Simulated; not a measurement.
# KAg2PS4: reading a single point

```xyz
8
Lattice="-3.2935 3.2935 4.0477 3.2935 -3.2935 4.0477 3.2935 3.2935 -4.0477" Properties=species:S:1:pos:R:3 pbc="T T T"
K     0.0000    0.0000    4.0477
Ag    0.0000    3.2935    2.0238
Ag    3.2935    0.0000    2.0238
P     0.0000    0.0000    0.0000
S     1.1943    1.1943    1.1317
S    -2.0992    2.0992    2.9159
S     2.0992    2.0992    5.1794
S     2.0992   -2.0992    2.9159
```

Method: PBE, no spin polarisation; PAW, plane waves to 420 eV, 6×6×6 Γ-centred mesh, fermi-dirac occupations (width 0.049 eV), atoms fixed.

- Formation energy: -0.47 eV an atom against the elements' usual phases (free molecules for gases, crystals otherwise, with no correction for O₂ or N₂), so it is bound against them; other compounds may still compete. Relaxing would lower it.
- Charges: Bader charges in e: K +0.81, Ag +0.39, P +1.53, S -0.78. In the mean P gives up most and S takes most.
- Electronic structure: The gap is 1.20 eV, indirect (the least direct gap found is 1.80 eV).
- Forces: The largest is on S5 (and as large on other atoms): 0.57 eV/Å, components (0.34, 0.34, 0.32). It makes 180° with the line to a nearest neighbour, P4 at 2.03 Å, pointing away from it.
- Stress: The pressure is 3.5 GPa (compression positive), so with the atoms held at these fractions the cell would first expand.
- Band edges: Within 0.7 eV of the edges, the states project mainly on S p (69 %) and Ag d (26 %) below the gap and on Ag s (43 %), S s (25 %) and S p (13 %) above it.

Origin: a database entry at a rescaled volume.

Run time: the run behind this (8 atoms in its input) needed 2 min of wall time on one thread (processor not recorded). Launch command: `dft run input.yaml --threads 1 --pin off --max-ram 2560MiB --backend cpu --events-out ev --progress --plain --runs-dir out`. The program was a development build.
